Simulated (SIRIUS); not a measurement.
# TiPd (Pm-3m) in SIRIUS: convergence with gk cutoff

Aim: find how far gk cutoff must go before the results for TiPd settle, at PBEsol. This setting moves, with any that are tied to it; all else stays.

All numbers are computed with SIRIUS 7.12.0; they aren't measurements. Logs are shortened: lines on timing, memory, paths and dates and some standing lists are left out, and cuts for length are marked. The log counts tension as positive stress, the text compression.

**1. Starting point**

It takes space group Pm-3m (No. 221, cubic). Conventional cell: a = 3.180 Å, b = 3.180 Å, c = 3.180 Å, α = 90.00°, β = 90.00°, γ = 90.00°. Around Pd (site symmetry m-3m) lie 8 Ti at 2.75 Å. Ti (site symmetry m-3m) is surrounded by 8 Pd at 2.75 Å.

**2. With gk cutoff 2.02 1/bohr**

The input, sirius.json:

```json
{
  "control": {
    "processing_unit": "cpu",
    "std_evp_solver_name": "lapack",
    "gen_evp_solver_name": "lapack",
    "verbosity": 2,
    "print_forces": true,
    "ortho_rf": true,
    "use_second_variation": true,
    "rmt_max": 3.0,
    "num_bands_to_print": 24,
    "save_wf": true
  },
  "parameters": {
    "electronic_structure_method": "full_potential_lapwlo",
    "xc_functionals": ["XC_GGA_X_PBE_SOL", "XC_GGA_C_PBE_SOL"],
    "core_relativity": "dirac",
    "valence_relativity": "iora",
    "num_fv_states": 26,
    "smearing": "fermi_dirac",
    "smearing_width": 0.0018374661,
    "pw_cutoff": 20,
    "gk_cutoff": 2.02,
    "lmax_apw": 10,
    "lmax_rho": 8,
    "lmax_pot": 8,
    "num_mag_dims": 0,
    "auto_rmt": 0,
    "ngridk": [8, 8, 8],
    "shiftk": [0, 0, 0],
    "num_dft_iter": 80,
    "energy_tol": 1e-07,
    "density_tol": 1e-05,
    "use_symmetry": true
  },
  "settings": {"tol_ne": 1e-10},
  "iterative_solver": {"type": "exact"},
  "mixer": {"type": "anderson", "beta": 0.5, "max_history": 8},
  "unit_cell": {
    "lattice_vectors": [[6.0093290763, 0.0, 0.0], [0.0, 6.0093290763, 0.0], [0.0, 0.0, 6.0093290763]],
    "atom_types": ["Pd", "Ti"],
    "atom_files": {"Pd": "Pd.json", "Ti": "Ti.json"},
    "atoms": {"Pd": [[0.0, 0.0, 0.0]], "Ti": [[0.5, 0.5, 0.5]]}
  }
}
```

The input, Pd.json:

```json
{
  "name": "palladium",
  "symbol": "Pd",
  "number": 46,
  "mass": 106.42,
  "rmin": 1e-06,
  "rmt": 2.54,
  "nrmt": 800,
  "rinf": 14.72,
  "core": "1s2s2p3s3p3d",
  "valence": [
    {"basis": [{"enu": 0.11, "dme": 0, "n": 0, "auto": 0}, {"enu": 0.11, "dme": 1, "n": 0, "auto": 0}]},
    {"l": 0, "n": 1, "basis": [{"enu": 0.21, "dme": 0, "n": 0, "auto": 0}]},
    {"l": 1, "n": 2, "basis": [{"enu": 0.21, "dme": 0, "n": 0, "auto": 0}]},
    {"l": 2, "n": 3, "basis": [{"enu": 0.21, "dme": 0, "n": 0, "auto": 0}]},
    {"l": 3, "n": 4, "basis": [{"enu": 0.21, "dme": 0, "n": 0, "auto": 0}]}
  ],
  "lo": [
    {"l": 0, "basis": [{"enu": 0.21, "dme": 0, "n": 0, "auto": 0}, {"enu": 0.21, "dme": 1, "n": 0, "auto": 0}]},
    {"l": 0, "basis": [{"enu": -2.76, "dme": 0, "n": 4, "auto": 1}, {"enu": -2.76, "dme": 1, "n": 4, "auto": 1}]},
    {"l": 0, "basis": [{"enu": -2.76, "dme": 1, "n": 4, "auto": 1}, {"enu": 0.21, "dme": 0, "n": 0, "auto": 0}]},
    {"l": 0, "basis": [{"enu": 0.21, "dme": 0, "n": 0, "auto": 0}, {"enu": 2.69, "dme": 0, "n": 0, "auto": 0}]},
    {"l": 1, "basis": [{"enu": 0.21, "dme": 0, "n": 0, "auto": 0}, {"enu": 0.21, "dme": 1, "n": 0, "auto": 0}]},
    {
      "l": 1,
      "basis": [{"enu": -1.5149, "dme": 0, "n": 4, "auto": 1}, {"enu": -1.5149, "dme": 1, "n": 4, "auto": 1}]
    },
    {
      "l": 1,
      "basis": [{"enu": -1.5149, "dme": 1, "n": 4, "auto": 1}, {"enu": 0.21, "dme": 0, "n": 0, "auto": 0}]
    },
    {"l": 1, "basis": [{"enu": 0.21, "dme": 0, "n": 0, "auto": 0}, {"enu": 3.062, "dme": 0, "n": 0, "auto": 0}]},
    {"l": 2, "basis": [{"enu": 0.21, "dme": 0, "n": 0, "auto": 0}, {"enu": 0.21, "dme": 1, "n": 0, "auto": 0}]},
    {"l": 2, "basis": [{"enu": 0.21, "dme": 1, "n": 0, "auto": 0}, {"enu": 0.21, "dme": 2, "n": 0, "auto": 0}]},
    {"l": 2, "basis": [{"enu": 0.21, "dme": 0, "n": 0, "auto": 0}, {"enu": 2.628, "dme": 0, "n": 0, "auto": 0}]},
    {"l": 3, "basis": [{"enu": 0.21, "dme": 0, "n": 0, "auto": 0}, {"enu": 0.21, "dme": 1, "n": 0, "auto": 0}]},
    {"l": 3, "basis": [{"enu": 0.21, "dme": 0, "n": 0, "auto": 0}, {"enu": 2.907, "dme": 0, "n": 0, "auto": 0}]}
  ],
  "free_atom": [... radial grid and density of the free atom, the start of the SCF ...]
}
```

The input, Ti.json:

```json
{
  "name": "titanium",
  "symbol": "Ti",
  "number": 22,
  "mass": 47.867,
  "rmin": 1e-06,
  "rmt": 2.4,
  "nrmt": 800,
  "rinf": 17.51,
  "core": "1s2s2p",
  "valence": [
    {"basis": [{"enu": 0.11, "dme": 0, "n": 0, "auto": 0}, {"enu": 0.11, "dme": 1, "n": 0, "auto": 0}]},
    {"l": 0, "n": 1, "basis": [{"enu": 0.21, "dme": 0, "n": 0, "auto": 0}]},
    {"l": 1, "n": 2, "basis": [{"enu": 0.21, "dme": 0, "n": 0, "auto": 0}]},
    {"l": 2, "n": 3, "basis": [{"enu": 0.21, "dme": 0, "n": 0, "auto": 0}]},
    {"l": 3, "n": 4, "basis": [{"enu": 0.21, "dme": 0, "n": 0, "auto": 0}]}
  ],
  "lo": [
    {"l": 0, "basis": [{"enu": 0.21, "dme": 0, "n": 0, "auto": 0}, {"enu": 0.21, "dme": 1, "n": 0, "auto": 0}]},
    {
      "l": 0,
      "basis": [{"enu": -1.9103, "dme": 0, "n": 3, "auto": 1}, {"enu": -1.9103, "dme": 1, "n": 3, "auto": 1}]
    },
    {
      "l": 0,
      "basis": [{"enu": -1.9103, "dme": 1, "n": 3, "auto": 1}, {"enu": 0.21, "dme": 0, "n": 0, "auto": 0}]
    },
    {"l": 0, "basis": [{"enu": 0.21, "dme": 0, "n": 0, "auto": 0}, {"enu": 2.9878, "dme": 0, "n": 0, "auto": 0}]},
    {"l": 1, "basis": [{"enu": 0.21, "dme": 0, "n": 0, "auto": 0}, {"enu": 0.21, "dme": 1, "n": 0, "auto": 0}]},
    {
      "l": 1,
      "basis": [{"enu": -1.0503, "dme": 0, "n": 3, "auto": 1}, {"enu": -1.0503, "dme": 1, "n": 3, "auto": 1}]
    },
    {
      "l": 1,
      "basis": [{"enu": -1.0503, "dme": 1, "n": 3, "auto": 1}, {"enu": 0.21, "dme": 0, "n": 0, "auto": 0}]
    },
    {"l": 1, "basis": [{"enu": 0.21, "dme": 0, "n": 0, "auto": 0}, {"enu": 3.4044, "dme": 0, "n": 0, "auto": 0}]},
    {"l": 2, "basis": [{"enu": 0.21, "dme": 0, "n": 0, "auto": 0}, {"enu": 0.21, "dme": 1, "n": 0, "auto": 0}]},
    {"l": 2, "basis": [{"enu": 0.21, "dme": 1, "n": 0, "auto": 0}, {"enu": 0.21, "dme": 2, "n": 0, "auto": 0}]},
    {"l": 2, "basis": [{"enu": 0.21, "dme": 0, "n": 0, "auto": 0}, {"enu": 2.9183, "dme": 0, "n": 0, "auto": 0}]},
    {"l": 3, "basis": [{"enu": 0.21, "dme": 0, "n": 0, "auto": 0}, {"enu": 0.21, "dme": 1, "n": 0, "auto": 0}]},
    {"l": 3, "basis": [{"enu": 0.21, "dme": 0, "n": 0, "auto": 0}, {"enu": 3.2308, "dme": 0, "n": 0, "auto": 0}]}
  ],
  "free_atom": [... radial grid and density of the free atom, the start of the SCF ...]
}
```

The input, sirius_start.json:

```json
{
  "control": {
    "processing_unit": "cpu",
    "std_evp_solver_name": "lapack",
    "gen_evp_solver_name": "lapack",
    "verbosity": 1,
    "print_forces": false,
    "ortho_rf": true,
    "use_second_variation": true,
    "rmt_max": 3.0,
    "num_bands_to_print": 24,
    "save_wf": false
  },
  "parameters": {
    "electronic_structure_method": "full_potential_lapwlo",
    "xc_functionals": ["XC_LDA_X", "XC_LDA_C_PW"],
    "core_relativity": "dirac",
    "valence_relativity": "iora",
    "num_fv_states": 26,
    "smearing": "fermi_dirac",
    "smearing_width": 0.0055123983,
    "pw_cutoff": 20,
    "gk_cutoff": 1.61,
    "lmax_apw": 10,
    "lmax_rho": 8,
    "lmax_pot": 8,
    "num_mag_dims": 0,
    "auto_rmt": 0,
    "ngridk": [3, 3, 3],
    "shiftk": [0, 0, 0],
    "num_dft_iter": 30,
    "energy_tol": 0.01,
    "density_tol": 0.05,
    "use_symmetry": true
  },
  "settings": {"tol_ne": 1e-10},
  "iterative_solver": {"type": "exact"},
  "mixer": {"type": "anderson", "beta": 0.5, "max_history": 8},
  "unit_cell": {
    "lattice_vectors": [[6.0093290763, 0.0, 0.0], [0.0, 6.0093290763, 0.0], [0.0, 0.0, 6.0093290763]],
    "atom_types": ["Pd", "Ti"],
    "atom_files": {"Pd": "Pd.json", "Ti": "Ti.json"},
    "atoms": {"Pd": [[0.0, 0.0, 0.0]], "Ti": [[0.5, 0.5, 0.5]]}
  }
}
```

Potentials or basis: all-electron FP-LAPW, apw+lo standard.

Launch:

```bash
> OMP_NUM_THREADS=1 sirius.scf --input=sirius_start.json --output=start.json
> OMP_NUM_THREADS=1 sirius.scf --input=sirius.json --output=output.json --task=1
```

Wall time 46 s (1 thread of Arm Neoverse V2, shared host); peak memory 0.35 GiB.

What came out:

```
Free energy                                       : -160474.7298 eV
Band gap on the k mesh                            : none (metal or under the smearing width)
All electrons inside the program's atomic spheres : Pd 44.94; Ti 20.16 (radii Pd 2.54, Ti 2.4 bohr)
```

**3. With gk cutoff 2.38 1/bohr**

sirius.json, as its differences from that of step 2:

```diff
@@ -22,3 +22,3 @@
     "pw_cutoff": 20,
-    "gk_cutoff": 2.02,
+    "gk_cutoff": 2.38,
     "lmax_apw": 10,
```

The input, Pd.json:

```json
{
  "name": "palladium",
  "symbol": "Pd",
  "number": 46,
  "mass": 106.42,
  "rmin": 1e-06,
  "rmt": 2.54,
  "nrmt": 800,
  "rinf": 14.72,
  "core": "1s2s2p3s3p3d",
  "valence": [
    {"basis": [{"enu": 0.09, "dme": 0, "n": 0, "auto": 0}, {"enu": 0.09, "dme": 1, "n": 0, "auto": 0}]},
    {"l": 0, "n": 1, "basis": [{"enu": 0.19, "dme": 0, "n": 0, "auto": 0}]},
    {"l": 1, "n": 2, "basis": [{"enu": 0.19, "dme": 0, "n": 0, "auto": 0}]},
    {"l": 2, "n": 3, "basis": [{"enu": 0.19, "dme": 0, "n": 0, "auto": 0}]},
    {"l": 3, "n": 4, "basis": [{"enu": 0.19, "dme": 0, "n": 0, "auto": 0}]}
  ],
  "lo": [
    {"l": 0, "basis": [{"enu": 0.19, "dme": 0, "n": 0, "auto": 0}, {"enu": 0.19, "dme": 1, "n": 0, "auto": 0}]},
    {"l": 0, "basis": [{"enu": -2.78, "dme": 0, "n": 4, "auto": 1}, {"enu": -2.78, "dme": 1, "n": 4, "auto": 1}]},
    {"l": 0, "basis": [{"enu": -2.78, "dme": 1, "n": 4, "auto": 1}, {"enu": 0.19, "dme": 0, "n": 0, "auto": 0}]},
    {"l": 0, "basis": [{"enu": 0.19, "dme": 0, "n": 0, "auto": 0}, {"enu": 2.67, "dme": 0, "n": 0, "auto": 0}]},
    {"l": 1, "basis": [{"enu": 0.19, "dme": 0, "n": 0, "auto": 0}, {"enu": 0.19, "dme": 1, "n": 0, "auto": 0}]},
    {
      "l": 1,
      "basis": [{"enu": -1.5349, "dme": 0, "n": 4, "auto": 1}, {"enu": -1.5349, "dme": 1, "n": 4, "auto": 1}]
    },
    {
      "l": 1,
      "basis": [{"enu": -1.5349, "dme": 1, "n": 4, "auto": 1}, {"enu": 0.19, "dme": 0, "n": 0, "auto": 0}]
    },
    {"l": 1, "basis": [{"enu": 0.19, "dme": 0, "n": 0, "auto": 0}, {"enu": 3.042, "dme": 0, "n": 0, "auto": 0}]},
    {"l": 2, "basis": [{"enu": 0.19, "dme": 0, "n": 0, "auto": 0}, {"enu": 0.19, "dme": 1, "n": 0, "auto": 0}]},
    {"l": 2, "basis": [{"enu": 0.19, "dme": 1, "n": 0, "auto": 0}, {"enu": 0.19, "dme": 2, "n": 0, "auto": 0}]},
    {"l": 2, "basis": [{"enu": 0.19, "dme": 0, "n": 0, "auto": 0}, {"enu": 2.608, "dme": 0, "n": 0, "auto": 0}]},
    {"l": 3, "basis": [{"enu": 0.19, "dme": 0, "n": 0, "auto": 0}, {"enu": 0.19, "dme": 1, "n": 0, "auto": 0}]},
    {"l": 3, "basis": [{"enu": 0.19, "dme": 0, "n": 0, "auto": 0}, {"enu": 2.887, "dme": 0, "n": 0, "auto": 0}]}
  ],
  "free_atom": [... radial grid and density of the free atom, the start of the SCF ...]
}
```

The input, Ti.json:

```json
{
  "name": "titanium",
  "symbol": "Ti",
  "number": 22,
  "mass": 47.867,
  "rmin": 1e-06,
  "rmt": 2.4,
  "nrmt": 800,
  "rinf": 17.51,
  "core": "1s2s2p",
  "valence": [
    {"basis": [{"enu": 0.09, "dme": 0, "n": 0, "auto": 0}, {"enu": 0.09, "dme": 1, "n": 0, "auto": 0}]},
    {"l": 0, "n": 1, "basis": [{"enu": 0.19, "dme": 0, "n": 0, "auto": 0}]},
    {"l": 1, "n": 2, "basis": [{"enu": 0.19, "dme": 0, "n": 0, "auto": 0}]},
    {"l": 2, "n": 3, "basis": [{"enu": 0.19, "dme": 0, "n": 0, "auto": 0}]},
    {"l": 3, "n": 4, "basis": [{"enu": 0.19, "dme": 0, "n": 0, "auto": 0}]}
  ],
  "lo": [
    {"l": 0, "basis": [{"enu": 0.19, "dme": 0, "n": 0, "auto": 0}, {"enu": 0.19, "dme": 1, "n": 0, "auto": 0}]},
    {
      "l": 0,
      "basis": [{"enu": -1.9303, "dme": 0, "n": 3, "auto": 1}, {"enu": -1.9303, "dme": 1, "n": 3, "auto": 1}]
    },
    {
      "l": 0,
      "basis": [{"enu": -1.9303, "dme": 1, "n": 3, "auto": 1}, {"enu": 0.19, "dme": 0, "n": 0, "auto": 0}]
    },
    {"l": 0, "basis": [{"enu": 0.19, "dme": 0, "n": 0, "auto": 0}, {"enu": 2.9678, "dme": 0, "n": 0, "auto": 0}]},
    {"l": 1, "basis": [{"enu": 0.19, "dme": 0, "n": 0, "auto": 0}, {"enu": 0.19, "dme": 1, "n": 0, "auto": 0}]},
    {
      "l": 1,
      "basis": [{"enu": -1.0703, "dme": 0, "n": 3, "auto": 1}, {"enu": -1.0703, "dme": 1, "n": 3, "auto": 1}]
    },
    {
      "l": 1,
      "basis": [{"enu": -1.0703, "dme": 1, "n": 3, "auto": 1}, {"enu": 0.19, "dme": 0, "n": 0, "auto": 0}]
    },
    {"l": 1, "basis": [{"enu": 0.19, "dme": 0, "n": 0, "auto": 0}, {"enu": 3.3844, "dme": 0, "n": 0, "auto": 0}]},
    {"l": 2, "basis": [{"enu": 0.19, "dme": 0, "n": 0, "auto": 0}, {"enu": 0.19, "dme": 1, "n": 0, "auto": 0}]},
    {"l": 2, "basis": [{"enu": 0.19, "dme": 1, "n": 0, "auto": 0}, {"enu": 0.19, "dme": 2, "n": 0, "auto": 0}]},
    {"l": 2, "basis": [{"enu": 0.19, "dme": 0, "n": 0, "auto": 0}, {"enu": 2.8983, "dme": 0, "n": 0, "auto": 0}]},
    {"l": 3, "basis": [{"enu": 0.19, "dme": 0, "n": 0, "auto": 0}, {"enu": 0.19, "dme": 1, "n": 0, "auto": 0}]},
    {"l": 3, "basis": [{"enu": 0.19, "dme": 0, "n": 0, "auto": 0}, {"enu": 3.2108, "dme": 0, "n": 0, "auto": 0}]}
  ],
  "free_atom": [... radial grid and density of the free atom, the start of the SCF ...]
}
```

sirius_start.json, as its differences from that of step 2:

```diff
@@ -22,3 +22,3 @@
     "pw_cutoff": 20,
-    "gk_cutoff": 1.61,
+    "gk_cutoff": 1.91,
     "lmax_apw": 10,
```

Potentials or basis: all-electron FP-LAPW, apw+lo standard.

Launch:

```bash
> OMP_NUM_THREADS=1 sirius.scf --input=sirius_start.json --output=start.json
> OMP_NUM_THREADS=1 sirius.scf --input=sirius.json --output=output.json --task=1
```

Wall time 45 s (1 thread of Arm Neoverse V2, shared host); peak memory 0.36 GiB.

Results:

```
Free energy                                       : -160477.9079 eV
Band gap on the k mesh                            : none (metal or under the smearing width)
All electrons inside the program's atomic spheres : Pd 45.02; Ti 20.21 (radii Pd 2.54, Ti 2.4 bohr)
```

**4. With gk cutoff 2.75 1/bohr**

sirius.json, as its differences from that of step 3:

```diff
@@ -22,3 +22,3 @@
     "pw_cutoff": 20,
-    "gk_cutoff": 2.38,
+    "gk_cutoff": 2.75,
     "lmax_apw": 10,
```

Pd.json is that of step 3.

Ti.json is that of step 3.

sirius_start.json, as its differences from that of step 3:

```diff
@@ -22,3 +22,3 @@
     "pw_cutoff": 20,
-    "gk_cutoff": 1.91,
+    "gk_cutoff": 2.2,
     "lmax_apw": 10,
```

Launch:

```bash
> OMP_NUM_THREADS=1 sirius.scf --input=sirius_start.json --output=start.json
> OMP_NUM_THREADS=1 sirius.scf --input=sirius.json --output=output.json --task=1
```

It took 51 s on 1 thread of Arm Neoverse V2, shared host; peak memory 0.37 GiB.

Results:

| Item | Value |
| --- | --- |
| Free energy | -160479.2458 eV |
| Band gap on the k mesh | none (metal or under the smearing width) |
| All electrons inside the program's atomic spheres | Pd 45.06; Ti 20.24 (radii Pd 2.54, Ti 2.4 bohr) |

(Part 1 of 3 ends here.)
